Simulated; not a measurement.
# TiAu: convergence with smearing width

The system is TiAu.

```
Au Ti
1.0
     2.98648    0.00000    0.00000
    -1.49324    2.58636    0.00000
     0.00000    0.00000    4.55402
Au Ti
1 1
Direct
  0.32064 0.65722 0.50385
  0.01452 0.01342 0.99395
```

The cell comes from a database or a generator and needn't be the stable form of this composition.

The cell isn't the ideal one: atoms moved at random, drawn with an rms of 0.05 Å.

```yaml
Program: an electronic-structure code
Task: convergence study
Functional: PBE
Potentials_or_basis: built-in PAW earlier set
Cutoff: 910 eV
Density_cutoff: 3640 eV
k_mesh: 7 × 7 × 4
Occupations: gaussian, width 0.3 eV
Spin: no spin polarisation
```

These are the settings of the first run; the series varies smearing width, with any setting tied to it.

Hardware: 2 threads of Intel(R) Xeon(R) Processor @ 2.70GHz, on a shared host.

Question: The values tried are 0.3 eV, 0.2 eV, 0.15 eV, 0.1 eV, 0.05 eV, 0.025 eV, 0.01 eV, 0.005 eV, loosest first. From which on does the largest force stay within 0.005 eV/Å of the tightest run that finished?

Answer: From 0.05 eV on.

| smearing width | energy less the tightest run, at zero smearing (meV/atom) | pressure (GPa) | largest force (eV/Å) | SCF cycles | CPU time (s) | peak memory (GiB) |
| --- | --- | --- | --- | --- | --- | --- |
| 0.3 eV | -5.75 | -0.52 | 0.297 | 12 | 19 | 0.47 |
| 0.2 eV | -2.46 | -0.61 | 0.292 | 12 | 27 | 0.47 |
| 0.15 eV | -1.28 | -0.63 | 0.288 | 12 | 26 | 0.47 |
| 0.1 eV | -0.46 | -0.64 | 0.281 | 12 | 22 | 0.47 |
| 0.05 eV | -0.05 | -0.63 | 0.275 | 12 | 26 | 0.47 |
| 0.025 eV | -0.03 | -0.62 | 0.274 | 12 | 23 | 0.47 |
| 0.01 eV | -0.01 | -0.64 | 0.272 | 10 | 20 | 0.47 |
| 0.005 eV | 0.00 | -0.65 | 0.270 | 10 | 25 | 0.48 |

Against the tightest run, the energy stays within 1 meV/atom from 0.1 eV on; the pressure stays within 0.1 GPa from 0.2 eV on. Narrower smearing needs a denser k mesh, so at a fixed mesh the narrowest width isn't the most accurate. The tightest run that finished is the yardstick and may itself not be fully converged.

Spin-orbit coupling is left out, which matters for the levels of Au.
